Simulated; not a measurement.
A crystal relaxed with r2SCAN has space group R-3m:H (No. 166) and a = 3.875 Å, c = 30.293 Å.

```json
{"atom": "Y", "site": "6c", "x": "0.6667", "y": "0.3333", "z": "0.7130"}
{"atom": "Zn", "site": "6c", "x": "0.3333", "y": "0.6667", "z": "0.8629"}
{"atom": "Xx", "site": "6c", "x": "0.0000", "y": "0.0000", "z": "0.8877"}
{"atom": "O", "site": "6c", "x": "0.3333", "y": "0.6667", "z": "0.9721"}
```

With r2SCAN the valence top lies at T and the conduction bottom at Γ–S₀ (0.90 of the way from Γ), 1.56 eV higher; the smallest vertical gap, at Γ, is 1.66 eV. The lowest empty level at Γ lies only 34 meV higher, so the place of the conduction bottom isn't settled. The HSE06 gap is indirect, 2.05 eV (T to Γ), below the direct gap of 2.11 eV at Γ. Meshes: r2SCAN 8×8×8, HSE06 4×4×4.

Q: Which element is Xx?
A. Sb
B. Bi
C. P
D. N

A: C. Xx is P: YZnPO (R-3m) from a database of computed structures. Y has 4 O at 2.25–2.31 Å and 3 P at 3.00 Å; Zn has 4 P at 2.36–2.54 Å; P has 4 Zn at 2.36–2.54 Å and 3 Y at 3.00 Å; O has 4 Y at 2.25–2.31 Å.

The values are computed, spin-unpolarised, and not measurements.

The runs are scalar-relativistic, without spin-orbit coupling.

Where an edge lies off the special points, it is a point of the mesh or the k point where a search put PBE's edge or least direct gap, reused for the other functionals, whose own edges may lie a little apart.

Cost: 6 timed runs behind this (inputs of 8 atoms) took 9 s to 2.4 min of wall time each (median 66 s), on 4 threads of Arm Neoverse V1. Among them: PBE band structure, 9 s; r2SCAN single point, 15 s; PBE relaxation, 43 s; r2SCAN relaxation, 88 s; HSE06 single point, 2.4 min. The times give a sense of scale, and aren't a controlled comparison. The hosts were shared, and the program was a development build.
